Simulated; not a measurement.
# BaAs2Rh2 (I4/mmm): a series of runs

Aim: see how the results for BaAs2Rh2 move with the level of theory and the settings. Levels: PBE+D3(BJ), PBE+D4, PBEsol+D3(BJ), PBEsol+D4, RPBE+D3(BJ), RPBE+D4. Tasks: relaxation of cell and atoms.

Everything below comes from runs of the program. Logs are shortened: lines on timing, memory, paths and dates and some standing lists are left out, and cuts for length are marked.

## (1) The structure

The structure is tetragonal, space group I4/mmm (No. 139). Conventional cell: a = 4.061 Å, b = 4.061 Å, c = 13.060 Å, α = 90.00°, β = 90.00°, γ = 90.00°. Around Ba (site symmetry 4/mmm) lie 8 As at 3.44 Å and 8 Rh at 3.85 Å. Rh (site symmetry -4m2) has 4 As at 2.45 Å as nearest neighbours. Around As (site symmetry 4mm) lie 4 Rh at 2.45 Å.

The cell is a database's computed one.

## (2) Relaxation of cell and atoms, PBE+D3(BJ)

The input, input.yaml:

```yaml
crystal:
  lattice:
    - [-2.0306114045, 2.0306114045, 6.530150366]
    - [2.0306114045, -2.0306114045, 6.530150366]
    - [2.0306114045, 2.0306114045, -6.530150366]
  atoms:
    - { symbol: Ba, position: [0.0, 0.0, 0.0] }
    - { symbol: Rh, position: [0.25, 0.75, 0.5] }
    - { symbol: Rh, position: [0.75, 0.25, 0.5] }
    - { symbol: As, position: [0.64524083, 0.64524083, 0.0] }
    - { symbol: As, position: [0.35475917, 0.35475917, 0.0] }
hamiltonian:
  xc: pbe
  pseudopotentials: { kind: paw }
  dispersion: d3bj
kpoints:
  mp_grid: { grid: [9, 9, 9] }
scf:
  occupations: { method: fermi_dirac, width: 0.05 }
output:
  forces: true
  stress: true
relax:
  f_tol: 0.01
  max_steps: 40
  cell: { stress_tol: 0.05 }
```

Potentials or basis: built-in PAW.

Started as:

```sh
$ dft run input.yaml --threads 2 --pin off --max-ram 5632MiB --backend cpu --events-out ev --progress --plain --runs-dir out
```

Standard output:

```text
Warning: RAYON_NUM_THREADS=2 ignored (pool sized by the plan → 2); use --threads N
basis.fft_grid_basis auto: the FFT boxes are laid along the combinations [[1, 0, 1], [0, 1, 1], [0, 0, 1]] of the cell's own vectors, 4.061, 4.061 and 7.134 Å long. The dense box has 30×30×48 points. Along the cell's own vectors, as sized, it would have 48×48×48, 2.56 times as many. Of the 16 symmetry operations that the crystal satisfies within crystal.symmetry.tolerance (time reversal apart; of a slab, those that keep its plane) the dense box along the cell's own vectors carries 16, and the one as laid loses 12 of those. basis.fft_grid_basis: typed keeps the cell's own vectors: state it where this run's energies or levels are differenced outside the engine with another run's, or held beside a run that keeps those vectors.
Engine: dft, x86_64-unknown-linux-gnu
Pseudopotentials: kind: paw
Pseudopotential: Ba, paw, valence charge 10, recommended cutoff 420 eV (normal), Ba.paw
Pseudopotential: Rh, paw, valence charge 17, recommended cutoff 420 eV (normal), Rh.paw
Pseudopotential: As, paw, valence charge 15, recommended cutoff 420 eV (normal), As.paw
Functional definition: PBE
  parameter kappa = 0.804
  parameter beta = 0.06672455060314922
  exchange = pbe_x(kappa = kappa, mu = beta*pi^2/3)
  correlation = pbe_c(beta = beta)
Crystal: 5 atoms, lattice volume = 107.705 Å³
Basis set: ecut = 420 eV, 2121 PW (Γ), FFT grids on a1+a3, a2+a3, a3, exchange–correlation on 60×60×96 points (8 copies of the dense FFT grid, shifted against one another)
Bands: 45, of which v1, the nominal top of the filled ones, is band 37 counted from 1 (36 counted from 0)
Symmetry: 16 space group operations
Space group: I4/mmm (ITA 139), of the structure as read, at distance tolerance 4.8e-5 Å
k-points: 75 of 729
Non-local potential: Ba, projectors of the file, l = 0: 3, l = 1: 2, l = 2: 2, l = 3: 2
Non-local potential: Rh, projectors of the file, l = 0: 3, l = 1: 2, l = 2: 2, l = 3: 1
Non-local potential: As, projectors of the file, l = 0: 2, l = 1: 2, l = 2: 3, l = 3: 1
PAW form: soft (Blöchl's): semilocal exchange-correlation on the pseudo side does not see the compensation charge
PAW one-centre angular grid: Ba, 194 points (default); XC on 64 Gauss nodes
PAW one-centre angular grid: Rh, 590 points (default); XC on 64 Gauss nodes
PAW one-centre angular grid: As, 590 points (default); XC on 64 Gauss nodes
Initial density: superposition of atomic densities (neutral atoms: chi_scale 0, normalization atom), corrected by the library's trained network
Initial wavefunctions: pseudopotential atomic-orbital guess
Functional: x = pbe(κ = 0.804, μ = 0.2195149727645171), c = pbe(β = 0.06672455060314922)
SCF iter   1: F=—  HF=-28473.975626 eV  |F-HF|=—  |Δ(HF+E_count)|=         —  Δρ=2.16e-3  dr2=5.38e-3  ethr=1.77e-3  ⟨swp⟩=8.5  Hψ=14364  notcnv=0  defer=27
preconditioner: auto → Kerker (q_TF=auto, 2.563 Å⁻¹)  [metal: Δε(μ)=0.027 eV  Ē_g=8.575 eV  σ=0.050 eV  W_gap=0.14  n_scr=32 (ndim 8)  ℏωp=21.5 eV  f_vac=0.000  D(μ)=3.20/eV (n_scr^D=24)]
SCF iter   2: F=—  HF=-28473.976152 eV  |F-HF|=—  |Δ(HF+E_count)|=   5.27e-4  Δρ=1.27e-3  dr2=2.41e-3  ethr=7.27e-6  ⟨swp⟩=2.7  Hψ=6734  notcnv=0  defer=59
SCF iter   3: F=—  HF=-28473.976213 eV  |F-HF|=—  |Δ(HF+E_count)|=   6.04e-5  Δρ=4.71e-4  dr2=3.97e-4  ethr=3.25e-6  ⟨swp⟩=2.1  Hψ=4164  notcnv=0  defer=59
SCF iter   4: F=—  HF=-28473.976193 eV  |F-HF|=—  |Δ(HF+E_count)|=   1.95e-5  Δρ=2.65e-4  dr2=1.71e-4  ethr=5.36e-7  ⟨swp⟩=2.5  Hψ=5908  notcnv=0  defer=59
SCF iter   5: F=—  HF=-28473.976190 eV  |F-HF|=—  |Δ(HF+E_count)|=   3.28e-6  Δρ=1.02e-4  dr2=3.98e-5  ethr=2.31e-7  ⟨swp⟩=2.6  Hψ=5608  notcnv=0  defer=59
SCF iter   6: F=—  HF=-28473.976198 eV  |F-HF|=—  |Δ(HF+E_count)|=   7.62e-6  Δρ=6.71e-5  dr2=1.93e-5  ethr=5.37e-8  ⟨swp⟩=2.0  Hψ=5288  notcnv=0  defer=59
SCF iter   7: F=—  HF=-28473.976196 eV  |F-HF|=—  |Δ(HF+E_count)|=   1.88e-6  Δρ=2.36e-5  dr2=2.87e-6  ethr=2.60e-8  ⟨swp⟩=1.8  Hψ=3493  notcnv=0  defer=59
SCF iter   8: F=—  HF=-28473.976195 eV  |F-HF|=—  |Δ(HF+E_count)|=   4.06e-7  Δρ=7.06e-6  dr2=2.04e-7  ethr=3.88e-9  ⟨swp⟩=2.0  Hψ=4779  notcnv=0  defer=59
SCF iter   9: F=-28473.976195 eV  HF=-28473.976195 eV  |F-HF|=2.52e-8  |Δ(HF+E_count)|=   2.28e-8  Δρ=2.81e-6  dr2=2.92e-8  ethr=1.35e-10  ⟨swp⟩=4.7  Hψ=11975  notcnv=0
SCF 1 converged in 9 iterations: F = -28473.976195 eV  dr2 = 2.92e-8
relax step   1: F+E_penalty+E_count = -28473.97619542 eV  Δ(F+E_penalty+E_count) = +0.000e0 eV  max|allowed force component| = 3.438e-1 eV/Å  Δτ_max = 0.0000 Å  P = -1.913 GPa  Ω = 107.705 Å³  (9 SCF iters, dr2 threshold 1.00e-7 eV, accepted)
Crystal: 5 atoms, lattice volume = 101.603 Å³
Basis set: ecut = 420 eV, 1961 PW (Γ), FFT grids on a1+a3, a2+a3, a3, exchange–correlation on 60×60×96 points (8 copies of the dense FFT grid, shifted against one another)
Initial density: handed on by an earlier stage of this run
Initial wavefunctions: those handed on with the density
iter 1 solved again at ethr=5.17e-4 eV; its pass at ethr=3.10e-3 eV (dr2=3.83e-1 eV) is discarded
[... 24 lines left out ...]
Crystal: 5 atoms, lattice volume = 103.771 Å³
iter 1 solved again at ethr=5.08e-7 eV; its pass at ethr=3.10e-3 eV (dr2=3.76e-4 eV) is discarded
SCF iter   1: F=—  HF=-28474.022032 eV  |F-HF|=—  |Δ(HF+E_count)|=         —  Δρ=3.86e-4  dr2=3.95e-4  ethr=5.08e-7  ⟨swp⟩=2.3  Hψ=15465  notcnv=0
preconditioner: auto → Kerker (q_TF=auto, 2.579 Å⁻¹)  [metal: Δε(μ)=0.038 eV  Ē_g=8.684 eV  σ=0.050 eV  W_gap=0.19  n_scr=32 (ndim 8)  ℏωp=21.9 eV  f_vac=0.000  D(μ)=2.93/eV (n_scr^D=24)]
SCF iter   2: F=—  HF=-28474.021998 eV  |F-HF|=—  |Δ(HF+E_count)|=   3.40e-5  Δρ=1.74e-4  dr2=1.14e-4  ethr=5.08e-7  ⟨swp⟩=1.0  Hψ=3378  notcnv=0
SCF iter   3: F=—  HF=-28474.021980 eV  |F-HF|=—  |Δ(HF+E_count)|=   1.82e-5  Δρ=4.69e-5  dr2=1.04e-5  ethr=1.55e-7  ⟨swp⟩=2.0  Hψ=4516  notcnv=0
SCF iter   4: F=—  HF=-28474.021978 eV  |F-HF|=—  |Δ(HF+E_count)|=   2.24e-6  Δρ=1.41e-5  dr2=3.42e-7  ethr=1.40e-8  ⟨swp⟩=2.0  Hψ=5210  notcnv=0
iter 5 did not close the SCF: its close was put off for the readings that it lacked (scf_convergence_deferred on its scf_iter line)
SCF iter   5: F=-28474.021977 eV  HF=-28474.021978 eV  |F-HF|=5.20e-8  |Δ(HF+E_count)|=   2.23e-8  Δρ=5.31e-6  dr2=3.01e-8  ethr=4.63e-10  ⟨swp⟩=2.0  Hψ=6105  notcnv=0
SCF iter   6: F=-28474.021977 eV  HF=-28474.021978 eV  |F-HF|=3.48e-9  |Δ(HF+E_count)|=   1.85e-8  Δρ=2.20e-6  dr2=5.07e-9  ethr=4.06e-11  ⟨swp⟩=3.4  Hψ=12475  notcnv=0
SCF 4 converged in 6 iterations: F = -28474.021977 eV  dr2 = 5.07e-9
relax step   4: F+E_penalty+E_count = -28474.02197750 eV  Δ(F+E_penalty+E_count) = -2.517e-4 eV  max|allowed force component| = 2.075e-3 eV/Å  Δτ_max = 0.0016 Å  P = -0.014 GPa  Ω = 103.771 Å³  energy of the carried Pulay correction = +1.022e-3 eV  (6 SCF iters, dr2 threshold 1.84e-7 eV, accepted)
Crystal: 5 atoms, lattice volume = 103.739 Å³
iter 1 solved again at ethr=1.22e-8 eV; its pass at ethr=3.10e-3 eV (dr2=9.00e-6 eV) is discarded
SCF iter   1: F=—  HF=-28474.022001 eV  |F-HF|=—  |Δ(HF+E_count)|=         —  Δρ=6.90e-5  dr2=7.80e-6  ethr=1.22e-8  ⟨swp⟩=3.0  Hψ=17815  notcnv=0
preconditioner: auto → Kerker (q_TF=auto, 2.579 Å⁻¹)  [metal: Δε(μ)=0.036 eV  Ē_g=8.688 eV  σ=0.050 eV  W_gap=0.17  n_scr=32 (ndim 8)  ℏωp=21.9 eV  f_vac=0.000  D(μ)=2.94/eV (n_scr^D=24)]
SCF iter   2: F=—  HF=-28474.022002 eV  |F-HF|=—  |Δ(HF+E_count)|=   1.17e-6  Δρ=4.05e-5  dr2=2.96e-6  ethr=1.05e-8  ⟨swp⟩=1.0  Hψ=3375  notcnv=0
SCF iter   3: F=—  HF=-28474.022001 eV  |F-HF|=—  |Δ(HF+E_count)|=   7.42e-7  Δρ=9.53e-6  dr2=1.93e-7  ethr=4.00e-9  ⟨swp⟩=2.0  Hψ=4600  notcnv=0
SCF iter   4: F=—  HF=-28474.022001 eV  |F-HF|=—  |Δ(HF+E_count)|=   3.82e-8  Δρ=3.66e-6  dr2=1.71e-8  ethr=2.60e-10  ⟨swp⟩=2.0  Hψ=5924  notcnv=0
iter 5 did not close the SCF: its close was put off for the readings that it lacked (scf_convergence_deferred on its scf_iter line)
SCF iter   5: F=-28474.022001 eV  HF=-28474.022001 eV  |F-HF|=4.09e-9  |Δ(HF+E_count)|=   2.11e-9  Δρ=1.56e-6  dr2=4.85e-9  ethr=2.31e-11  ⟨swp⟩=2.0  Hψ=5821  notcnv=0
SCF iter   6: F=-28474.022001 eV  HF=-28474.022001 eV  |F-HF|=8.48e-10  |Δ(HF+E_count)|=  3.13e-10  Δρ=5.09e-7  dr2=9.48e-10  ethr=6.55e-12  ⟨swp⟩=3.1  Hψ=13030  notcnv=0
SCF 5 converged in 6 iterations: F = -28474.022001 eV  dr2 = 9.48e-10
relax step   5: F+E_penalty+E_count = -28474.02200126 eV  Δ(F+E_penalty+E_count) = -2.376e-5 eV  max|allowed force component| = 4.333e-4 eV/Å  Δτ_max = 0.0003 Å  P = +0.004 GPa  Ω = 103.739 Å³  energy of the carried Pulay correction = +1.030e-3 eV  (6 SCF iters, dr2 threshold 8.06e-9 eV, accepted)
Basis set: ecut = 420 eV, 2009 PW (Γ), FFT grids on a1+a3, a2+a3, a3, exchange–correlation on 54×54×96 points (8 copies of the dense FFT grid, shifted against one another)
Initial wavefunctions: pseudopotential atomic-orbital guess (no wavefunctions were taken with the density)
iter 1 solved again at ethr=1.87e-6 eV; its pass at ethr=3.10e-3 eV (dr2=1.38e-3 eV) is discarded
SCF iter   1: F=—  HF=-28474.021005 eV  |F-HF|=—  |Δ(HF+E_count)|=         —  Δρ=6.59e-5  dr2=7.93e-7  ethr=1.87e-6  ⟨swp⟩=3.0  Hψ=22670  notcnv=0
eigensolver tolerance schedule: the retry pair's looser diagonalisation over-reported the residual by 1738.61 of it (diagonalisation noise at an unbounded share of the residual, at the tolerance the schedule requests for it); recorded, not acted on — ethr = c·dr2/N_el stays at c = 1.0e-1
preconditioner: auto → Kerker (q_TF=auto, 2.579 Å⁻¹)  [metal: Δε(μ)=0.035 eV  Ē_g=8.688 eV  σ=0.050 eV  W_gap=0.17  n_scr=32 (ndim 8)  ℏωp=21.9 eV  f_vac=0.000  D(μ)=2.94/eV (n_scr^D=24)]
SCF iter   2: F=—  HF=-28474.021010 eV  |F-HF|=—  |Δ(HF+E_count)|=   4.78e-6  Δρ=3.38e-5  dr2=2.16e-7  ethr=1.07e-9  ⟨swp⟩=3.3  Hψ=6867  notcnv=0
SCF iter   3: F=—  HF=-28474.021010 eV  |F-HF|=—  |Δ(HF+E_count)|=   1.73e-7  Δρ=9.53e-6  dr2=2.49e-8  ethr=2.92e-10  ⟨swp⟩=2.7  Hψ=6186  notcnv=0
SCF iter   4: F=—  HF=-28474.021010 eV  |F-HF|=—  |Δ(HF+E_count)|=   1.36e-8  Δρ=1.33e-6  dr2=1.12e-9  ethr=3.37e-11  ⟨swp⟩=2.0  Hψ=6123  notcnv=0
SCF iter   5: F=—  HF=-28474.021010 eV  |F-HF|=—  |Δ(HF+E_count)|=  4.37e-10  Δρ=5.03e-7  dr2=1.69e-10  ethr=1.51e-12  ⟨swp⟩=2.0  Hψ=5962  notcnv=0
SCF iter   6: F=-28474.021010 eV  HF=-28474.021010 eV  |F-HF|=7.28e-12  |Δ(HF+E_count)|=  3.64e-11  Δρ=5.86e-8  dr2=5.37e-12  ethr=1.00e-12  ⟨swp⟩=5.1  Hψ=12395  notcnv=0
SCF 6 converged in 6 iterations: F = -28474.021010 eV  dr2 = 5.37e-12
relax step   6: F+E_penalty+E_count = -28474.02101032 eV  Δ(F+E_penalty+E_count) = +9.909e-4 eV  max|allowed force component| = 2.245e-4 eV/Å  Δτ_max = 0.0000 Å  P = +0.005 GPa  Ω = 103.739 Å³  stress off target by 8.58e-3 GPa  SCF on the basis re-selected at this cell (its energy is not comparable with the rows above)  (6 SCF iters)
basis re-selected at this cell: Δ(F+E_penalty+E_count) = +9.909e-4 eV, ΔP = +0.001 GPa vs the last step (what re-selecting the basis moved, of the pressure what is left beyond the Pulay correction that the steps carried, after the strain that the cell walked since its last selection, with what the two solves' SCF thresholds leave and, on support functions, any second-order correction that the steps lacked; it is no measure of the basis error at this ecutwfc). The dense FFT grid was sized anew with the basis: this SCF ran on 27×27×48 points, the steps before it on 30×30×48, so part of this shift can come from that change (see relax.cell in the input reference). This SCF's stress stands 8.58e-3 GPa from its target on what of the cell is left free (relax.cell.stress_tol is 5.00e-2 GPa) and its largest allowed force component is 2.24e-4 eV/Å (relax.f_tol is 1.00e-2 eV/Å): within both
SCF converged after 6 iterations
Free energy (F): -28474.021010 eV
Harris-Foulkes:  -28474.021010 eV  (|F-HF|=7.28e-12)
Internal energy: -28473.996183 eV  (E = F + TS)
E sigma→0 (E₀):  -28474.008597 eV
Entropy (-TS):   -0.024828 eV (-4.966 meV/atom)
Fermi energy:    14.432532 eV
--- Per-component energies (eV) ---
  E_band       = -797.651038
  E_kinetic    = 1530.180178
  E_local      = -9886.134566  (includes V_loc(G=0)·N_el)
  E_nonlocal   = -570.808516
  E_hartree    = 4552.475909
  E_xc         = -773.617337
  E_vxc        = -855.913282  (∫ρ·V_xc dr)
  E_paw        = -16073.879009  (= ΣΔE_a)
  E_vpaw       = -119.928542  (= ΣTr[D̂ρ^β])
  E_aug_tail   = 0.001730  (compensation charges beyond the density's cutoff)
  E_ewald      = -7249.870303
  E_disp       = -2.344268  (pairwise vdW)
  E_smearing   = -0.024828  (= −TS)
  E_closure    = 0.000000  (closes the sum)
  Σ components = -28474.021010   (vs F -28474.021010, Δ=0.00e0)
--- Forces (eV/Å), atoms counted from 1 ---
  atom   1  Ba     0.00000000     0.00000000     0.00000000
  atom   2  Rh    -0.00000000    -0.00000000     0.00000000
  atom   3  Rh     0.00000000     0.00000000     0.00000000
  atom   4  As     0.00000000     0.00000000     0.00022445
  atom   5  As     0.00000000     0.00000000    -0.00022445
  max |Σ_I F_I| component: 8.81e-19 eV/Å
--- Stress (GPa, compression-positive) ---
        0.008584       0.000000       0.000000
        0.000000       0.008584      -0.000000
        0.000000       0.000000      -0.003632
  P = ⅓ Tr σ = 0.0045 GPa (0.045 kbar)
--- Relaxed structure (5 steps of the walk, 5 accepted, 1 SCFs on fresh bases) ---
  F+E_penalty+E_count = -28474.02101032 eV   max|allowed force component| = 2.245e-4 eV/Å   (the final SCF, on the basis selected at the relaxed cell)
  cell:  # Å, volume = 103.7390 Å³
    - [-2.017423477942319, 2.017423477942319, 6.372179869949834]
    - [2.017423477942319, -2.017423477942319, 6.372179869949834]
    - [2.017423477942319, 2.017423477942319, -6.372179869949834]
  atoms:
    - { symbol: Ba, position: [-1.1622114012739616e-20, -1.1622114012739601e-20, 9.540056191263895e-36] }
    - { symbol: Rh, position: [0.25, 0.75, 0.5] }
    - { symbol: Rh, position: [0.75, 0.25, 0.5] }
    - { symbol: As, position: [0.6409712209502557, 0.6409712209502557, 4.254411839698649e-36] }
    - { symbol: As, position: [0.3590287790497444, 0.3590287790497444, 4.281221874113851e-36] }
```

Run time: 17 s. Hardware: 2 threads of AMD EPYC 9R45 (Zen 5), shared host; peak memory 0.67 GiB.

What came out:

| Item | Value |
| --- | --- |
| Free energy | -28474.0210 eV |
| Relaxed volume | 20.75 Å³/atom |
| Relaxed cell | a = 6.982 Å, b = 6.982 Å, c = 6.982 Å, α = 146.41°, β = 146.41°, γ = 48.24° |
| Space group after relaxing (to 0.05 Å) | I4/mmm (No. 139) |
| Energy gained by relaxing | 9.0 meV/atom |
| Ionic steps | 6 |
| Pressure after relaxing | 0.0 GPa |

The path:
| step | energy change (eV) | largest force (eV/Å) | volume (Å³) |
| --- | --- | --- | --- |
| 1 | 0.0000 | 0.3438 | 107.71 |
| 2 | -0.0283 | 0.2817 | 101.60 |
| 3 | -0.0455 | 0.0064 | 103.98 |
| 4 | -0.0458 | 0.0021 | 103.77 |
| 5 | -0.0458 | 0.0004 | 103.74 |
| 6 | -0.0448 | 0.0002 | 103.74 |

Final structure:
```yaml
crystal:
  lattice:
    - [-2.01742, 2.01742, 6.37218]
    - [2.01742, -2.01742, 6.37218]
    - [2.01742, 2.01742, -6.37218]
  atoms:
    - { symbol: Ba, position: [0.00000, 0.00000, 0.00000] }
    - { symbol: Rh, position: [0.25000, 0.75000, 0.50000] }
    - { symbol: Rh, position: [0.75000, 0.25000, 0.50000] }
    - { symbol: As, position: [0.64097, 0.64097, 0.00000] }
    - { symbol: As, position: [0.35903, 0.35903, 0.00000] }
```

Caveat: the plane-wave basis is chosen anew once the cell has moved, so the energies of steps on either side of that aren't comparable. The run has no spin-orbit coupling, so splittings on Ba are missing.

(Continued in part 2 of 3.)
